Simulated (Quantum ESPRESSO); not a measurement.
BiO under changes of volume

One of the cells (21.630 Å³/atom); the others are scaled copies at fixed shape and fractional positions:

```
CELL_PARAMETERS angstrom
1.99990 1.15464 3.12233
-1.99990 1.15464 3.12233
0.00000 -2.30928 3.12233
ATOMIC_POSITIONS crystal
Bi 0.00727 0.00727 0.00727
O 0.26773 0.26773 0.26773
```

The cell comes from a database or a generator and needn't be the stable form of this composition.

```yaml
Program: Quantum ESPRESSO 7.5
Functional: PBE
Potentials_or_basis: SSSP 1.3 efficiency PBE
Cutoff: 748 eV
Density_cutoff: 5987 eV
k_mesh: 8 × 8 × 8
Occupations: fermi-dirac, width 0.05 eV
Spin: no spin polarisation
```

```csv
volume (Å³/atom),energy over the lowest point (meV/atom),pressure (GPa),largest force (eV/Å)
20.332,?,?,?
20.765,11.34,3.8,0.004
21.197,3.26,1.9,0.006
21.630,0.00,0.2,0.015
22.063,1.07,-1.3,0.023
22.495,6.02,-2.6,0.030
22.928,14.44,-3.9,0.037
```

Task: What does the run at 20.332 Å³/atom give?

Result: Energy over the lowest point 24.81 meV/atom; pressure 5.9 GPa; largest force 0.015 eV/Å.

Worked out: A Birch-Murnaghan fit of order 3 (a polynomial in V^(-2/3)) to the other rows has its minimum at 21.73 Å³/atom with B0 = V·E''(V) = 78 GPa and B' = 4.6 at fixed shape and positions, which overstates the stiffness. It gives 24.85 meV/atom at 20.332 Å³/atom, against the run's 24.81, and -dE/dV = 6.1 GPa, against 5.9.

Energies are extrapolated to zero smearing.

Caveats: an odd number of electrons without spin polarisation forces a metal; a magnetic or distorted state may lie lower.

Run times: 7 timed runs behind this (PBE single point; inputs of 2 atoms) needed 38 to 46 s of wall time each (median 40 s), on one thread of Arm Neoverse V2. Launch command: `OMP_NUM_THREADS=1 pw.x -in pw.in > pw.out`. The hosts were shared, so the times are rough.
